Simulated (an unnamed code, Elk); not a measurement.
**GeP: levels with and without spin–orbit coupling**

```
CELL_PARAMETERS angstrom
-1.77200 1.77200 2.79050
1.77200 -1.77200 2.79050
1.77200 1.77200 -2.79050
ATOMIC_POSITIONS crystal
Ge 0.00000 0.00000 0.00000
P 0.42700 0.42700 0.00000
```

Atom numbers follow the list: Ge1, P2.

The cell is COD entry 1528443, as deposited and not checked against the literature; nothing was relaxed.

Levels of theory: DFT, PBE, all-electron APW+lo, Dirac cores, scalar-relativistic bands (Elk 11.2.3 with local patches); DFT, PBE, all-electron APW+lo, Dirac cores, scalar-relativistic bands with second-variational spin-orbit coupling (Elk 11.2.3 with local patches).

The runs use a Γ-centred 13×13×13 k mesh, Fermi–Dirac smearing of 0.0272 eV, R·Kmax = 8 on the mean sphere radius, lmax = 10, no spin polarisation; Elk's stock basis has no local orbital for empty d or f shells, so empty levels can lie too high; the unnamed code's LAPW agrees with Elk's plain run of this crystal in finding no gap (where the two part, Elk's levels and gaps are left out).

Levels between -4 and 3 eV, each run counted from its own valence-band top where it has a gap, else its Fermi level. Scalar levels are listed once for both spins; with the coupling every spinor state is counted. Levels near the edges of the range can cross them.

(1) At Γ (0.000, 0.000, 0.000) the scalar-relativistic levels are -1.27 (×2), -1.16, -0.82. What are they with spin–orbit coupling?

(2) At S (0.351, 0.649, -0.351) the scalar-relativistic levels are -2.38, -0.35. What are they with spin–orbit coupling?

## Answers

(1) -1.33 (×2), -1.22 (×2), -1.16 (×2), -0.81 (×2).

(2) -2.38 (×2), -0.36, -0.34.

Wall time with 2 atoms in the input: unnamed code, 73 s, on one thread (processor not recorded). The unnamed code was a development build.
